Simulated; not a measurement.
## Hf3Ge under changes of volume

One of the cells (20.337 Å³/atom); the others are scaled copies at fixed shape and fractional positions:

```
Hf Ge
1.0
    -2.09397    2.09397    4.63807
     2.09397   -2.09397    4.63807
     2.09397    2.09397   -4.63807
Hf Ge
3 1
Direct
  0.50000 0.50000 0.00000
  0.25000 0.75000 0.50000
  0.75000 0.25000 0.50000
  0.00000 0.00000 0.00000
```

The cell comes from a database or a generator and needn't be the stable form of this composition.

| Property | Result |
| --- | --- |
| Program | unnamed code |
| Functional | PBE |
| Potentials or basis | built-in PAW |
| Cutoff | 420 eV (not typed: the program's choice for these potentials) |
| k mesh | 9 × 9 × 9 |
| Occupations | fermi-dirac, width 0.05 eV |
| Spin | no spin polarisation |

```csv
volume (Å³/atom),energy over the lowest point (meV/atom),pressure (GPa)
19.116,29.26,8.0
19.523,12.73,5.1
19.930,3.20,2.5
20.337,0.00,0.1
20.743,2.54,-2.1
21.150,10.30,-4.0
21.557,?,?
```

Task: What does the run at 21.557 Å³/atom give?

Result: Energy over the lowest point 22.82 meV/atom; pressure -5.8 GPa.

Worked out: A Birch-Murnaghan fit of order 3 (a polynomial in V^(-2/3)) to the other rows has its minimum at 20.35 Å³/atom with B0 = V·E''(V) = 113 GPa and B' = 3.9 at fixed shape and positions, which overstates the stiffness. It gives 22.80 meV/atom at 21.557 Å³/atom, against the run's 22.82, and -dE/dV = -5.8 GPa, against -5.8.

Energies are extrapolated to zero smearing.

Cost: 7 timed runs behind this (PBE single point; inputs of 4 atoms) took 12 to 17 s of wall time each (median 12 s), on 2 threads of Intel Xeon at 2.5 GHz (Skylake/Cascade Lake). Launch command: `dft run input.yaml --threads 2 --pin off --max-ram 5120MiB --backend cpu --events-out ev --progress --plain --runs-dir out`. The hosts were shared, so the times are rough. The program was a development build.
